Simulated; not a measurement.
# CdTe (F-43m): further runs

Aim: see how the results for CdTe move with the level of theory and the settings. Levels: RPBE, SVWN5, HSE06. Tasks: band structure, single point, Berry-phase polarisation.

All numbers are computed with an electronic-structure code; they aren't measurements. Logs are shortened: lines on timing, memory, paths and dates and some standing lists are left out, and cuts for length are marked.

**Measured values to compare with.**

From a printed reference work, data compilation, for a bulk crystal of CdTe at 0 K: band gap 1.607 eV.

The runs below are set against these values where they give the same quantity.

## Step 1: The structure

The structure is cubic, space group F-43m (No. 216). The conventional cell has a = 6.410 Å, b = 6.410 Å, c = 6.410 Å, α = 90.00°, β = 90.00°, γ = 90.00°. Te (site symmetry -43m) is surrounded by 4 Cd at 2.78 Å. Cd (site symmetry -43m) is surrounded by 4 Te at 2.78 Å.

## Step 2: Band structure, RPBE, spin-orbit coupling, no magnetisation (volume scaled by 0.92)

input.yaml reads:

```yaml
crystal:
  lattice:
    - [0.0, 3.117147188, 3.117147188]
    - [3.117147188, 0.0, 3.117147188]
    - [3.117147188, 3.117147188, 0.0]
  atoms:
    - { symbol: Te, position_ang: [4.675720782, 4.675720782, 4.675720782] }
    - { symbol: Cd, position_ang: [0.0, 0.0, 0.0] }
hamiltonian:
  xc: rpbe
  pseudopotentials: { kind: paw_fr }
magnetization:
  noncollinear: true
  spin_orbit: true
kpoints:
  mp_grid: { grid: [7, 7, 7] }
  band_path:
    path:
      - [[0.0, 0.0, 0.0], [0.5, 0.0, 0.5], [0.5, 0.25, 0.75], [0.375, 0.375, 0.75], [0.0, 0.0, 0.0], [0.5, 0.5, 0.5], [0.625, 0.25, 0.625], [0.5, 0.25, 0.75], [0.5, 0.5, 0.5], [0.375, 0.375, 0.75]]
      - [[0.625, 0.25, 0.625], [0.5, 0.0, 0.5]]
    npoints: 14
scf:
  occupations: { method: fixed }
  n_extra_bands: 6
output:
  forces: true
  stress: true
  eigenvalues: true
  fatbands: false
  write_density: true
  write_potential: true
  elf: true
  volumetric_format: npy
```

Potentials or basis: built-in PAW.

On the command line:

```sh
dft run input.yaml --threads 1 --pin off --max-ram 2560MiB --backend cpu --events-out ev --progress --plain --runs-dir out
```

Log:

```text
Warning: RAYON_NUM_THREADS=1 ignored (pool sized by the plan → 1); use --threads N
scf.n_extra_bands = 6 over 36 filled bands (N_el = 36.0): the run solves 42 bands
Engine: dft, aarch64-unknown-linux-gnu
Pseudopotentials: kind: paw_fr
Pseudopotential: Te, paw_fr, valence charge 16, recommended cutoff 420 eV (normal), Te.paw#standard-fr
Pseudopotential: Cd, paw_fr, valence charge 20, recommended cutoff 420 eV (normal), Cd.paw#standard-fr
Functional definition: RPBE
  parameter kappa = 0.804
  parameter beta = 0.06672455060314922
  exchange = rpbe_x(kappa = kappa, mu = beta*pi^2/3)
  correlation = pbe_c(beta = beta)
non-collinear run that drives no moment, with spin-orbit: no starting moment large enough to seed its density (crystal.atoms[].spin), no starting occupations that ask for one, no magnetisation constraint and no magnetic field, so the semilocal B_xc is pinned to zero
Crystal: 2 atoms, lattice volume = 60.576 Å³
Basis set: ecut = 420 eV, 1243 PW (Γ), exchange–correlation on 60×60×60 points (8 copies of the dense FFT grid, shifted against one another)
Bands: 42, of which v1, the nominal top of the filled ones, is band 36 counted from 1 (35 counted from 0)
Symmetry: 24 space group operations + 24 with time reversal
Magnetic group: BNS 216.75 (UNI 1577), of the structure as read, at distance tolerance 3.9e-5 Å
k-points: 20 of 343 (time reversal used)
Projection manifold: j_resolved (fully-relativistic pseudo-atomic orbitals)
Non-local potential: Te, projectors of the file, l = 0: 2, l = 1: 4, l = 2: 4, l = 3: 4
Non-local potential: Cd, projectors of the file, l = 0: 3, l = 1: 4, l = 2: 4, l = 3: 2
PAW form: soft (Blöchl's): semilocal exchange-correlation on the pseudo side does not see the compensation charge
PAW frozen core: Te, regenerated for the run's functional, and the local potential with it (the file was generated under x = pbe(κ = 0.804, μ = 0.2195149727645171), c = pbe(β = 0.06672455060314922))
PAW frozen core: Cd, regenerated for the run's functional, and the local potential with it (the file was generated under x = pbe(κ = 0.804, μ = 0.2195149727645171), c = pbe(β = 0.06672455060314922))
PAW one-centre angular grid: Te, 590 points (default); XC on 64 Gauss nodes
PAW one-centre angular grid: Cd, 590 points (default); XC on 64 Gauss nodes
Initial density: superposition of atomic densities (chi_scale 0.1, normalization cell, long waves kept (reshape's long-wave potential 0.00 eV rms))
Initial wavefunctions: pseudopotential atomic-orbital guess
Functional: x = rpbe, c = pbe(β = 0.06672455060314922)
SCF iter   1: F=—  HF=-15257.520850 eV  |F-HF|=—  |Δ(HF+E_count)|=         —  Δρ=2.43e-2  dr2=2.42e-1  dr2_m=0.00e0 (ungated)  ethr=3.10e-3  |M|=0.00e0 ∫|m|=0.00e0 μB  |m|>n=0.0e0 m-floor=0.0e0 τ_xc=0.0e0  β_m=0.30  ⟨swp⟩=9.5  Hψ=3894  notcnv=0  defer=45
preconditioner: auto → none  [insulator: Δε(μ)=0.922 eV  Ē_g=11.810 eV  n_scr=14 (ndim 8)  ℏωp=20.2 eV  f_vac=0.110  ε∞_Penn≈3.9]
SCF iter   2: F=—  HF=-15257.490411 eV  |F-HF|=—  |Δ(HF+E_count)|=   3.04e-2  Δρ=1.40e-2  dr2=8.13e-2  dr2_m=0.00e0 (ungated)  ethr=6.72e-4  |M|=0.00e0 ∫|m|=0.00e0 μB  |m|>n=0.0e0 m-floor=0.0e0 τ_xc=0.0e0  β_m=0.47  ⟨swp⟩=3.3  Hψ=1322  notcnv=0  defer=42
SCF iter   3: F=—  HF=-15257.492053 eV  |F-HF|=—  |Δ(HF+E_count)|=   1.64e-3  Δρ=4.46e-3  dr2=7.63e-3  dr2_m=0.00e0 (ungated)  ethr=2.26e-4  |M|=0.00e0 ∫|m|=0.00e0 μB  |m|>n=0.0e0 m-floor=0.0e0 τ_xc=0.0e0  β_m=0.52  ⟨swp⟩=3.5  Hψ=1397  notcnv=0  defer=42
SCF iter   4: F=—  HF=-15257.493745 eV  |F-HF|=—  |Δ(HF+E_count)|=   1.69e-3  Δρ=7.04e-4  dr2=1.17e-4  dr2_m=0.00e0 (ungated)  ethr=2.12e-5  |M|=0.00e0 ∫|m|=0.00e0 μB  |m|>n=0.0e0 m-floor=0.0e0 τ_xc=0.0e0  β_m=0.65  ⟨swp⟩=4.2  Hψ=1394  notcnv=0  defer=45
SCF iter   5: F=—  HF=-15257.493913 eV  |F-HF|=—  |Δ(HF+E_count)|=   1.68e-4  Δρ=9.84e-5  dr2=4.29e-6  dr2_m=0.00e0 (ungated)  ethr=3.24e-7  |M|=0.00e0 ∫|m|=0.00e0 μB  |m|>n=0.0e0 m-floor=0.0e0 τ_xc=0.0e0  β_m=0.76  ⟨swp⟩=2.8  Hψ=1434  notcnv=0  defer=42
SCF iter   6: F=—  HF=-15257.493936 eV  |F-HF|=—  |Δ(HF+E_count)|=   2.27e-5  Δρ=2.07e-5  dr2=2.71e-7  dr2_m=0.00e0 (ungated)  ethr=1.19e-8  |M|=0.00e0 ∫|m|=0.00e0 μB  |m|>n=0.0e0 m-floor=0.0e0 τ_xc=0.0e0  β_m=0.76  ⟨swp⟩=2.1  Hψ=1211  notcnv=0  defer=40
SCF iter   7: F=-15257.493937 eV  HF=-15257.493937 eV  |F-HF|=2.87e-8  |Δ(HF+E_count)|=   7.09e-7  Δρ=5.76e-6  dr2=2.29e-8  dr2_m=0.00e0 (ungated)  ethr=2.78e-10  |M|=0.00e0 ∫|m|=0.00e0 μB  |m|>n=0.0e0 m-floor=0.0e0 τ_xc=0.0e0  ⟨swp⟩=20.2  Hψ=7420  notcnv=0
SCF 1 converged in 7 iterations: F = -15257.493937 eV  dr2 = 2.29e-8
NSCF: frozen V_eff on 142 k-points
SCF converged after 7 iterations
Magnetization: |M| = 0.0000 μB,  M = (+0.0000, +0.0000, +0.0000) μB
Absolute magnetization: 0.0000 μB (∫|m|)
  site 0: m = (+0.0000, +0.0000, +0.0000) μB, |m| = 0.0000 μB  (R = 1.11 Å)
  site 1: m = (+0.0000, +0.0000, +0.0000) μB, |m| = 0.0000 μB  (R = 1.11 Å)
Free energy (F): -15257.493937 eV
Harris-Foulkes:  -15257.493937 eV  (|F-HF|=2.87e-8)
Internal energy: -15257.493937 eV  (E = F + TS)
E sigma→0 (E₀):  -15257.493937 eV
Fermi energy:    9.622099 eV
--- Per-component energies (eV) ---
  E_band       = -735.656061
  E_kinetic    = 688.674099
  E_local      = -5160.399722  (includes V_loc(G=0)·N_el)
  E_nonlocal   = -280.242655
  E_hartree    = 2631.199829
  E_xc         = -303.389711
  E_vxc        = -328.124755  (∫ρ·V_xc dr)
  E_paw        = -8766.980094  (= ΣΔE_a)
  E_vpaw       = -917.953109  (= ΣTr[D̂ρ^β])
  E_aug_tail   = -0.000190  (compensation charges beyond the density's cutoff)
  E_ewald      = -4066.204746
  E_core_change = -0.150747  (= ΣΔE_core)
  E_smearing   = -0.000000  (= −TS)
  E_closure    = -0.000000  (closes the sum)
  Σ components = -15257.493937   (vs F -15257.493937, Δ=0.00e0)
--- Forces (eV/Å), atoms counted from 1 ---
  atom   1  Te     0.00000000    -0.00000000     0.00000000
  atom   2  Cd    -0.00000000     0.00000000    -0.00000000
  max |Σ_I F_I| component: 1.20e-16 eV/Å
--- Stress (GPa, compression-positive) ---
       11.601865       0.000000      -0.000000
        0.000000      11.601865       0.000000
        0.000000       0.000000      11.601865
  P = ⅓ Tr σ = 11.6019 GPa (116.019 kbar)
--- Band table (eV; the first three rows and the last of 20) ---
  k-point 0: bands = ["-93.1037", "-93.1037", "-58.2034", "-58.2034", "-52.4039", "-52.4039", "-52.4039", "-52.4039", "-27.7980", "-27.7980", "-27.7980", "-27.7980", "-26.3428", "-26.3428", "-26.3344", "-26.3344", "-26.3344", "-26.3344", "-2.5163", "-2.5163", "0.3064", "0.3064", "0.3064", "0.3064", "0.8055", "0.8055", "1.1067", "1.1067", "1.1067", "1.1067", "8.7498", "8.7498", "9.6221", "9.6221", "9.6221", "9.6221", "10.6307", "10.6307", "13.6622", "13.6622", "14.0263", "14.0263"]
  k-point 1: bands = ["-93.1037", "-93.1037", "-58.2034", "-58.2034", "-52.4039", "-52.4039", "-52.4039", "-52.4039", "-27.7980", "-27.7979", "-27.7979", "-27.7979", "-26.3427", "-26.3427", "-26.3344", "-26.3344", "-26.3344", "-26.3342", "-2.4213", "-2.4213", "0.2995", "0.3279", "0.3550", "0.3550", "0.8418", "0.8418", "1.1000", "1.1080", "1.1080", "1.1355", "7.7327", "7.7327", "8.8879", "8.8879", "9.3830", "9.4036", "11.5137", "11.5137", "14.0126", "14.0126", "14.1672", "14.1672"]
  k-point 2: bands = ["-93.1037", "-93.1037", "-58.2034", "-58.2034", "-52.4040", "-52.4040", "-52.4039", "-52.4039", "-27.7980", "-27.7979", "-27.7979", "-27.7978", "-26.3425", "-26.3425", "-26.3345", "-26.3345", "-26.3341", "-26.3339", "-2.2071", "-2.2071", "0.3095", "0.3450", "0.4970", "0.4970", "0.9237", "0.9237", "1.1245", "1.1691", "1.1784", "1.1784", "5.8497", "5.8497", "8.4284", "8.4284", "8.9551", "8.9781", "11.5810", "11.5810", "14.4747", "14.4747", "14.6782", "14.6864"]
  k-point 19: bands = ["-93.1037", "-93.1037", "-58.2035", "-58.2035", "-52.4040", "-52.4040", "-52.4040", "-52.4040", "-27.7979", "-27.7979", "-27.7978", "-27.7975", "-26.3423", "-26.3422", "-26.3344", "-26.3341", "-26.3341", "-26.3339", "-1.8929", "-1.8650", "0.4039", "0.4507", "0.4785", "0.8151", "1.0021", "1.0441", "1.1465", "1.1783", "1.6925", "1.8502", "4.4631", "4.7316", "6.1218", "6.4289", "7.0925", "7.1866", "13.1204", "13.2319", "14.2946", "14.5359", "15.4441", "15.5231"]
```

bands.tsv:

```text
[... 141 lines left out ...]
```

rho_z.tsv:

```text
# z_ang	rho[e/angstrom^3]	m_x[e/angstrom^3]	m_y[e/angstrom^3]	m_z[e/angstrom^3]	m_norm[e/angstrom^3]
# format = dft-planar-average/11
# lattice	0.000000000	3.117147188	3.117147188
# lattice	3.117147188	0.000000000	3.117147188
# lattice	3.117147188	3.117147188	0.000000000
# sites	2
# site	52	4.675720782	4.675720782	4.675720782
# site	48	0.000000000	0.000000000	0.000000000
0.000000	1.361839e0	0.000000e0	0.000000e0	0.000000e0	0.000000e0
0.146944	1.262658e0	0.000000e0	0.000000e0	0.000000e0	0.000000e0
0.293887	1.054183e0	0.000000e0	0.000000e0	0.000000e0	0.000000e0
0.440831	7.936987e-1	0.000000e0	0.000000e0	0.000000e0	0.000000e0
0.587775	5.430127e-1	0.000000e0	0.000000e0	0.000000e0	0.000000e0
0.734719	3.449092e-1	0.000000e0	0.000000e0	0.000000e0	0.000000e0
[... 22 lines left out ...]
4.114424	1.211564e0	0.000000e0	0.000000e0	0.000000e0	0.000000e0
4.261368	1.331988e0	0.000000e0	0.000000e0	0.000000e0	0.000000e0
```

Run time: 47 s. Hardware: 1 thread of Arm Neoverse V2, shared host; peak memory 0.62 GiB.

Results:

```yaml
Free_energy: -15257.4939 eV
Pressure: 11.6 GPa
Band_gap_on_the_k_mesh: 1.01 eV, direct
Band_gap_along_the_path: 1.01 eV, direct
```

Levels at the corners of the path, in eV from the valence-band top:
| point | band 34 | band 35 | band 36 | band 37 | band 38 | band 39 |
| --- | --- | --- | --- | --- | --- | --- |
| Γ | 0.00 | 0.00 | 0.00 | 1.01 | 1.01 | 4.04 |
| X | -2.73 | -2.40 | -2.40 | 2.20 | 2.20 | 2.43 |
| W | -2.93 | -2.91 | -2.91 | 4.15 | 4.47 | 4.56 |
| K | -3.26 | -2.17 | -2.15 | 2.61 | 2.63 | 4.38 |
| Γ | 0.00 | 0.00 | 0.00 | 1.01 | 1.01 | 4.04 |
| L | -1.52 | -0.98 | -0.98 | 1.76 | 1.76 | 4.85 |
| U | -3.26 | -2.17 | -2.15 | 2.61 | 2.63 | 4.38 |
| W | -2.93 | -2.91 | -2.91 | 4.15 | 4.47 | 4.56 |
| L | -1.52 | -0.98 | -0.98 | 1.76 | 1.76 | 4.85 |
| K | -3.26 | -2.17 | -2.15 | 2.61 | 2.63 | 4.38 |
| U | -3.26 | -2.17 | -2.15 | 2.61 | 2.63 | 4.38 |
| X | -2.73 | -2.40 | -2.40 | 2.20 | 2.20 | 2.43 |

Caveat: the PAW data sets come from PBE, with cores solved anew for the run's functional, which leaves a small shift of forces and pressure.

## Step 3: Single point, SVWN5, 32.92 Å³/atom

input.yaml reads:

```yaml
crystal:
  lattice:
    - [0.0, 3.205, 3.205]
    - [3.205, 0.0, 3.205]
    - [3.205, 3.205, 0.0]
  atoms:
    - { symbol: Te, position: [0.75, 0.75, 0.75] }
    - { symbol: Cd, position: [0.0, 0.0, 0.0] }
hamiltonian:
  xc: { exchange: slater, correlation: vwn5 }
  pseudopotentials: { kind: paw, core: large }
kpoints:
  mp_grid: { grid: [7, 7, 7] }
scf:
  occupations: { method: fixed }
output:
  forces: true
  stress: true
  eigenvalues: true
  write_density: true
  write_potential: true
  elf: true
  volumetric_format: npy
```

Potentials or basis: built-in PAW large core.

On the command line:

```sh
dft run input.yaml --threads 1 --pin off --max-ram 2560MiB --backend cpu --events-out ev --progress --plain --runs-dir out
```

Log:

```text
Warning: RAYON_NUM_THREADS=1 ignored (pool sized by the plan → 1); use --threads N
[... 1 set-up line as earlier in the session ...]
Pseudopotentials: kind: paw
Pseudopotential: Te, paw, valence charge 6, recommended cutoff 420 eV (normal), Te.paw#standard-large-core
Pseudopotential: Cd, paw, valence charge 20, recommended cutoff 420 eV (normal), Cd.paw
Functional definition: unnamed
  exchange = slater_x
  correlation = vwn5_c
Crystal: 2 atoms, lattice volume = 65.844 Å³
Basis set: ecut = 420 eV, 1243 PW (Γ)
Bands: 17, of which v1, the nominal top of the filled ones, is band 13 counted from 1 (12 counted from 0)
Symmetry: 24 space group operations
Space group: F-43m (ITA 216), of the structure as read, at distance tolerance 4.0e-5 Å
k-points: 20 of 343 (time reversal used)
Non-local potential: Te, projectors of the file, l = 0: 2, l = 1: 2, l = 2: 2, l = 3: 1
Non-local potential: Cd, projectors of the file, l = 0: 3, l = 1: 2, l = 2: 2, l = 3: 1
[... 3 set-up lines as earlier in the session ...]
PAW one-centre angular grid: Te, 194 points (default); XC on 64 Gauss nodes
[... 3 set-up lines as earlier in the session ...]
Functional: x = slater, c = vwn5
SCF iter   1: F=—  HF=-12912.079012 eV  |F-HF|=—  |Δ(HF+E_count)|=         —  Δρ=1.73e-2  dr2=2.73e-1  ethr=3.10e-3  ⟨swp⟩=5.0  Hψ=1451  notcnv=0  defer=31
preconditioner: auto → none  [insulator: Δε(μ)=0.858 eV  Ē_g=11.286 eV  n_scr=14 (ndim 8)  ℏωp=19.4 eV  f_vac=0.060  ε∞_Penn≈4.0]
SCF iter   2: F=—  HF=-12911.998161 eV  |F-HF|=—  |Δ(HF+E_count)|=   8.09e-2  Δρ=8.46e-3  dr2=3.33e-2  ethr=1.05e-3  ⟨swp⟩=3.2  Hψ=671  notcnv=0  defer=36
SCF iter   3: F=—  HF=-12911.989685 eV  |F-HF|=—  |Δ(HF+E_count)|=   8.48e-3  Δρ=3.44e-3  dr2=6.30e-3  ethr=1.28e-4  ⟨swp⟩=2.0  Hψ=548  notcnv=0  defer=36
SCF iter   4: F=—  HF=-12911.988050 eV  |F-HF|=—  |Δ(HF+E_count)|=   1.63e-3  Δρ=8.23e-4  dr2=2.53e-4  ethr=2.42e-5  ⟨swp⟩=2.0  Hψ=688  notcnv=0  defer=36
SCF iter   5: F=—  HF=-12911.987974 eV  |F-HF|=—  |Δ(HF+E_count)|=   7.64e-5  Δρ=1.41e-4  dr2=5.01e-6  ethr=9.71e-7  ⟨swp⟩=2.0  Hψ=534  notcnv=0  defer=36
SCF iter   6: F=—  HF=-12911.987981 eV  |F-HF|=—  |Δ(HF+E_count)|=   7.10e-6  Δρ=9.19e-6  dr2=4.98e-8  ethr=3.85e-10  ⟨swp⟩=10.6  Hψ=2778  notcnv=0
SCF iter   7: F=-12911.987981 eV  HF=-12911.987981 eV  |F-HF|=2.91e-11  |Δ(HF+E_count)|=   8.94e-9  Δρ=1.36e-6  dr2=6.36e-10  ethr=1.91e-10  ⟨swp⟩=6.0  Hψ=2111  notcnv=0
SCF 1 converged in 7 iterations: F = -12911.987981 eV  dr2 = 6.36e-10
SCF converged after 7 iterations
Free energy (F): -12911.987981 eV
Harris-Foulkes:  -12911.987981 eV  (|F-HF|=2.91e-11)
Internal energy: -12911.987981 eV  (E = F + TS)
E sigma→0 (E₀):  -12911.987981 eV
Fermi energy:    6.218885 eV
--- Per-component energies (eV) ---
  E_band       = -538.448907
  E_kinetic    = 572.355524
  E_local      = -4339.856800  (includes V_loc(G=0)·N_el)
  E_nonlocal   = 80.011055
  E_hartree    = 1998.545061
  E_xc         = -525.576378
  E_vxc        = -305.374040  (∫ρ·V_xc dr)
  E_paw        = -8236.941468  (= ΣΔE_a)
  E_vpaw       = -542.676007  (= ΣTr[D̂ρ^β])
  E_aug_tail   = 0.000012  (compensation charges beyond the density's cutoff)
  E_ewald      = -2461.490783
  E_core_change = 0.965795  (= ΣΔE_core)
  E_smearing   = -0.000000  (= −TS)
  E_closure    = -0.000000  (closes the sum)
  Σ components = -12911.987981   (vs F -12911.987981, Δ=0.00e0)
--- Forces (eV/Å), atoms counted from 1 ---
  atom   1  Te     0.00000000    -0.00000000    -0.00000000
  atom   2  Cd    -0.00000000    -0.00000000     0.00000000
  max |Σ_I F_I| component: 7.40e-17 eV/Å
--- Stress (GPa, compression-positive) ---
       -0.041707      -0.000000      -0.000000
       -0.000000      -0.041707       0.000000
       -0.000000       0.000000      -0.041707
  P = ⅓ Tr σ = -0.0417 GPa (-0.417 kbar)
--- Band table (eV; the first three rows and the last of 20) ---
  k-point 0: bands = ["-95.7701", "-56.9114", "-56.9114", "-56.9114", "-5.2472", "-2.1780", "-2.1780", "-2.1780", "-1.8892", "-1.8892", "6.2189", "6.2189", "6.2189", "6.8465", "10.7185", "10.7185", "10.7185"]
  k-point 1: bands = ["-95.7701", "-56.9115", "-56.9114", "-56.9114", "-5.1649", "-2.1623", "-2.1623", "-2.1179", "-1.8905", "-1.8905", "4.6731", "6.0287", "6.0287", "7.8795", "10.7335", "10.9982", "10.9982"]
  k-point 2: bands = ["-95.7701", "-56.9116", "-56.9115", "-56.9115", "-4.9783", "-2.1307", "-2.1307", "-1.9065", "-1.8887", "-1.8887", "2.9251", "5.6660", "5.6660", "8.0647", "11.3447", "11.3447", "11.8701"]
  k-point 19: bands = ["-95.7701", "-56.9117", "-56.9115", "-56.9115", "-4.6855", "-2.0525", "-2.0354", "-1.9255", "-1.8863", "-1.3092", "1.8034", "3.5212", "4.2592", "9.8148", "10.9546", "12.0523", "12.8426"]
```

v_z.tsv:

```text
# z_ang	v_es[eV]	v_tot[eV]
# format = dft-planar-average/11
# xc	{"exchange":"slater","correlation":"vwn5","exx":null}
# density_cutoff_ev	1680
# datasets	Te=:simpson_from_first_knot:soft:shift=-1205399	Cd=:simpson_from_first_knot:soft:shift=-2334061
# lattice	0.000000000	3.205000000	3.205000000
# lattice	3.205000000	0.000000000	3.205000000
# lattice	3.205000000	3.205000000	0.000000000
# sites	2
# site	52	4.807500000	4.807500000	4.807500000
# site	48	0.000000000	0.000000000	0.000000000
0.000000	1.834329e0	-9.402747e0
0.141642	2.688240e0	-8.135431e0
0.283285	3.502493e0	-6.822864e0
0.424927	4.320731e0	-5.432779e0
0.566569	5.147969e0	-3.988032e0
0.708212	5.993972e0	-2.508254e0
[... 24 lines left out ...]
4.249270	2.467125e-1	-1.163209e1
4.390912	9.753645e-1	-1.060615e1
```

Run time: 2.9 s. Hardware: 1 thread of Arm Neoverse V2, shared host; peak memory 0.3 GiB.

Results:

```
Free energy            : -12911.9880 eV
Pressure               : 0.0 GPa
Band gap on the k mesh : 0.63 eV, direct
```

Caveat: odd divisions of the mesh miss points on the zone boundary, where band edges often lie, so the gap on the mesh can be too wide; spin-orbit coupling is left out, which moves the levels of the heavy elements; this set keeps more shells in the core, which shifts pressures and gaps; the PAW data sets come from PBE, with cores solved anew for the run's functional, which leaves a small shift of forces and pressure.

(Continued in part 2 of 2.)
